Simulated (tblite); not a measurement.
Settings test, tblite on LaSb

Simulated with tblite 0.8.0. This is a test of settings. The cell began as a measured structure and was relaxed with r2SCAN in plane waves (unnamed code). All runs are without spin polarisation.

It is cubic, Fm-3m (No. 225); a = 6.563 Å in the conventional setting, 35.33 Å³ an atom. Around La lie 6 Sb at 3.28 Å; around Sb lie 6 La at 3.28 Å.

The base run uses GFN1-xTB on a cluster of 64 atoms.

```python
import json
from ase import Atoms
from ase.build import make_supercell
from ase.units import Bohr, GPa, Hartree
from tblite.interface import Calculator

atoms = Atoms(['La', 'Sb'],
              cell=[[0.0, 3.28138502, 3.28138502], [3.28138502, 0.0, 3.28138502], [3.28138502, 3.28138502, 0.0]],
              scaled_positions=[[0.0, 0.0, 0.0], [0.5, 0.5, 0.5]],
              pbc=True)
cluster = make_supercell(atoms, [[-2, 2, 2], [2, -2, 2], [2, 2, -2]])
calc = Calculator('GFN1-xTB', cluster.numbers, cluster.positions / Bohr, lattice=cluster.cell[:] / Bohr, periodic=cluster.pbc)
calc.set('temperature', 0.02 / Hartree)
calc.set('max-iter', 150)
res = calc.singlepoint()
levels = res.get('orbital-energies') * Hartree
nv = round(res.get('orbital-occupations').sum() / 2)
cells = len(cluster) // len(atoms)
out = {'energy_per_cell': res.get('energy') * Hartree / cells, 'homo': levels[nv - 1], 'lumo': levels[nv],
       'stress': (-res.get('virial') * Hartree / cluster.get_volume() / GPa).tolist(), 'charges': res.get('charges')[:len(atoms)].tolist(), 'electrons': 2 * nv / cells}
json.dump(out, open('results.json', 'w'))
for key, value in out.items():
    print(key, value)
```

Command: `python run.py`. It took 20 s on 1 thread of Arm Neoverse N1, with other jobs on the host, peak memory 0.14 GiB.

It converged with no gap at the points read and a pressure of -14.82 GPa (positive in compression). xTB was fitted to molecules, so gaps, charges and pressures of solids can be far off.

Each further run moved one setting: accuracy (scale of the thresholds); mixer-damping (damping of the charge mixer); temperature (electronic temperature in eV); cluster (size of the cluster in conventional cells). Changes are from the base run, which isn't itself converged in every setting; energies of another Hamiltonian, functional, basis or charge aren't compared, and those at a high electronic temperature are mostly its entropy term.

| setting | how it ended | gap change (eV) | energy change (meV/atom) | pressure change (GPa) | time (s) |
| --- | --- | --- | --- | --- | --- |
| accuracy = 10.0 | converged | 0.00 | 0.0 | 0.00 | 17 |
| mixer-damping = 0.7 | converged | 0.00 | 0.0 | 0.00 | 26 |
| mixer-damping = 0.1 | converged | 0.00 | 0.0 | 0.00 | 13 |
| temperature = 2.0 (poor on purpose) | converged | 0.00 | -6278.1 | 6.90 | 7.2 |
| cluster = 1x1x1 (poor on purpose) | converged | 0.00 | 2465.9 | 23.29 | 1.7 |

accuracy = 10.0 changes nothing that matters here. mixer-damping = 0.7 changes nothing that matters here. mixer-damping = 0.1 changes nothing that matters here.

No spin-orbit coupling is included; it can move band edges with weight on the heavy atoms by tenths of an eV.
